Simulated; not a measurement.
## WS$_{2}$: Cl on a S site

Computed with DFT PBE+D3(BJ), scalar-relativistic, plane waves, PAW. (420 eV cutoff, 2×2×2 k-mesh, Gaussian smearing of 0.01 eV, collinear spin in charge 0 alone)

Host crystal, relaxed:

```yaml
crystal:
  lattice:
    - [3.15972, 0.00000, 0.00000]
    - [-1.57986, 2.73639, 0.00000]
    - [0.00000, 0.00000, 16.93947]
  atoms:
    - { symbol: W, position: [0.33333, 0.66667, 0.00000] }
    - { symbol: S, position: [0.66667, 0.33333, 0.90696] }
    - { symbol: S, position: [0.66667, 0.33333, 0.09304] }
```

Supercell of 36 atoms, rows in host cell vectors: -2 -4 0; 4 2 0; 0 0 1. Atoms relax at the host's cell from a start displaced at random by 0.05 Å near the defect, so other minima may exist. The cell is small, so energies carry finite-size errors of tenths of an eV. The host's Kohn–Sham gap is 1.92 eV. Atoms are taken from and returned to the elements' standard states.

Spin-orbit coupling is left out, which matters for the bands and energies of heavy elements. Starting moments were lost in some runs.

Defect: Cl on a S site at (0.667, 0.333, 0.907) of the host cell.

(1) What is the formation energy of the neutral defect?

(2) Does the neutral defect carry a moment, and how do its surroundings relax?

Answers

(1) 1.60 eV.

(2) It adds no moment. The nearest neighbours before are 3 W at 2.41 Å; after relaxation the atoms near the site are 3 W at 2.52 Å; the largest move is 0.11 Å.

Wall times with 36 atoms in the input, where recorded: PBE+D3(BJ) single point, 15 s on 4 threads of AMD EPYC 9R45 (Zen 5); PBE+D3(BJ) relaxation (3 runs), 5 to 19 min each on 4 threads of Intel Xeon Platinum 8259CL (Skylake/Cascade Lake). This isn't a like-for-like benchmark. The machines were shared with other jobs. The program was a development build.
